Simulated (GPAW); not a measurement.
Input of a GPAW 26.7.0 run:

Contents of run.py:

```python
import spglib
from ase import Atoms
from ase.eos import EquationOfState
from ase.io import Trajectory, read
from ase.units import GPa
from gpaw import GPAW, PW

atoms = read('Ta.cif')
cell, positions, numbers = spglib.find_primitive(
    (atoms.cell[:], atoms.get_scaled_positions(), atoms.numbers), symprec=1e-4)
atoms = Atoms(numbers, cell=cell, scaled_positions=positions, pbc=True)

traj = Trajectory('eos.traj', 'w')
volumes, energies = [], []
for x in [0.94, 0.96, 0.98, 1.0, 1.02, 1.04, 1.06]:
    a = atoms.copy()
    a.set_cell(atoms.cell * x**(1 / 3), scale_atoms=True)
    calc = GPAW(mode=PW(600),
                xc='MGGA_X_TASK+LDA_C_PW',
                kpts={'size': (11, 11, 11), 'gamma': True},
                occupations={'name': 'fermi-dirac', 'width': 0.05},
                nbands=15,
                convergence={'density': 1e-05, 'energy': 1e-05},
                maxiter=150,
                txt=f'eos-{x:.2f}.txt')
    a.calc = calc
    energies.append(a.get_potential_energy(force_consistent=True))
    volumes.append(a.get_volume())
    p = -a.get_stress()[:3].mean() / GPa
    calc.write(f'eos-{x:.2f}.gpw')
    traj.write(a)
    print(f'{x:.2f} {volumes[-1]:10.4f} A^3 {energies[-1]:14.6f} eV {p:9.3f} GPa', flush=True)

v0, e0, B = EquationOfState(volumes, energies, eos='birchmurnaghan').fit()
print(f'V0 = {v0:.4f} A^3, E0 = {e0:.6f} eV, B0 = {B / GPa:.2f} GPa')
```

File Ta.cif:

```cif
data_Ta
_cell_length_a 3.30256000
_cell_length_b 3.30256000
_cell_length_c 3.30256000
_cell_angle_alpha 90.00000000
_cell_angle_beta 90.00000000
_cell_angle_gamma 90.00000000
_space_group_name_H-M_alt 'Im-3m'
_space_group_name_Hall '-I 4 2 3'
_space_group_IT_number 229
loop_
_space_group_symop_operation_xyz
'x,y,z'
'-x,-y,-z'
'-y,x,z'
'y,-x,-z'
'-x,-y,z'
'x,y,-z'
'y,-x,z'
'-y,x,-z'
'x,-y,-z'
'-x,y,z'
'-y,-x,-z'
'y,x,z'
'-x,y,-z'
'x,-y,z'
'y,x,-z'
'-y,-x,z'
'z,x,y'
'-z,-x,-y'
'z,-y,x'
'-z,y,-x'
'z,-x,-y'
'-z,x,y'
'z,y,-x'
'-z,-y,x'
'-z,x,-y'
'z,-x,y'
'-z,-y,-x'
'z,y,x'
'-z,-x,y'
'z,x,-y'
'-z,y,x'
'z,-y,-x'
'y,z,x'
'-y,-z,-x'
'x,z,-y'
'-x,-z,y'
'-y,z,-x'
'y,-z,x'
'-x,z,y'
'x,-z,-y'
'-y,-z,x'
'y,z,-x'
'-x,-z,-y'
'x,z,y'
'y,-z,-x'
'-y,z,x'
'x,-z,y'
'-x,z,-y'
'x+1/2,y+1/2,z+1/2'
'-x+1/2,-y+1/2,-z+1/2'
'-y+1/2,x+1/2,z+1/2'
'y+1/2,-x+1/2,-z+1/2'
'-x+1/2,-y+1/2,z+1/2'
'x+1/2,y+1/2,-z+1/2'
'y+1/2,-x+1/2,z+1/2'
'-y+1/2,x+1/2,-z+1/2'
'x+1/2,-y+1/2,-z+1/2'
'-x+1/2,y+1/2,z+1/2'
'-y+1/2,-x+1/2,-z+1/2'
'y+1/2,x+1/2,z+1/2'
'-x+1/2,y+1/2,-z+1/2'
'x+1/2,-y+1/2,z+1/2'
'y+1/2,x+1/2,-z+1/2'
'-y+1/2,-x+1/2,z+1/2'
'z+1/2,x+1/2,y+1/2'
'-z+1/2,-x+1/2,-y+1/2'
'z+1/2,-y+1/2,x+1/2'
'-z+1/2,y+1/2,-x+1/2'
'z+1/2,-x+1/2,-y+1/2'
'-z+1/2,x+1/2,y+1/2'
'z+1/2,y+1/2,-x+1/2'
'-z+1/2,-y+1/2,x+1/2'
'-z+1/2,x+1/2,-y+1/2'
'z+1/2,-x+1/2,y+1/2'
'-z+1/2,-y+1/2,-x+1/2'
'z+1/2,y+1/2,x+1/2'
'-z+1/2,-x+1/2,y+1/2'
'z+1/2,x+1/2,-y+1/2'
'-z+1/2,y+1/2,x+1/2'
'z+1/2,-y+1/2,-x+1/2'
'y+1/2,z+1/2,x+1/2'
'-y+1/2,-z+1/2,-x+1/2'
'x+1/2,z+1/2,-y+1/2'
'-x+1/2,-z+1/2,y+1/2'
'-y+1/2,z+1/2,-x+1/2'
'y+1/2,-z+1/2,x+1/2'
'-x+1/2,z+1/2,y+1/2'
'x+1/2,-z+1/2,-y+1/2'
'-y+1/2,-z+1/2,x+1/2'
'y+1/2,z+1/2,-x+1/2'
'-x+1/2,-z+1/2,-y+1/2'
'x+1/2,z+1/2,y+1/2'
'y+1/2,-z+1/2,-x+1/2'
'-y+1/2,z+1/2,x+1/2'
'x+1/2,-z+1/2,y+1/2'
'-x+1/2,z+1/2,-y+1/2'
loop_
_atom_site_label
_atom_site_type_symbol
_atom_site_symmetry_multiplicity
_atom_site_Wyckoff_symbol
_atom_site_fract_x
_atom_site_fract_y
_atom_site_fract_z
_atom_site_occupancy
Ta1 Ta 2 a 0.0000000000 0.0000000000 0.0000000000 1
```

Potentials or basis: GPAW PAW data sets (gpaw-data 1.2.1), pw.

Run with:

```console
$ OMP_NUM_THREADS=1 python run.py
```

Q: Predict the bulk modulus.

A: 191 GPa (rough).

Q: Estimate the equilibrium volume.

A: 18.38 Å³/atom (rough: see the caveat).

Energy against volume, from the lowest point:
| volume (Å³/atom) | energy (meV/atom) |
| --- | --- |
| 16.930 | 75.72 |
| 17.290 | 41.70 |
| 17.650 | 18.01 |
| 18.010 | 4.50 |
| 18.371 | 0.00 |
| 18.731 | 3.90 |
| 19.091 | 15.63 |

Caveat: the PAW data sets were made with another functional, which shifts forces and pressure a little. The run has no spin-orbit coupling, so splittings on Ta are missing.

Run time: the TASK equation of state behind this took 4.7 min (wall time) on one thread of Arm Neoverse V1. The host was shared, so the time is rough.
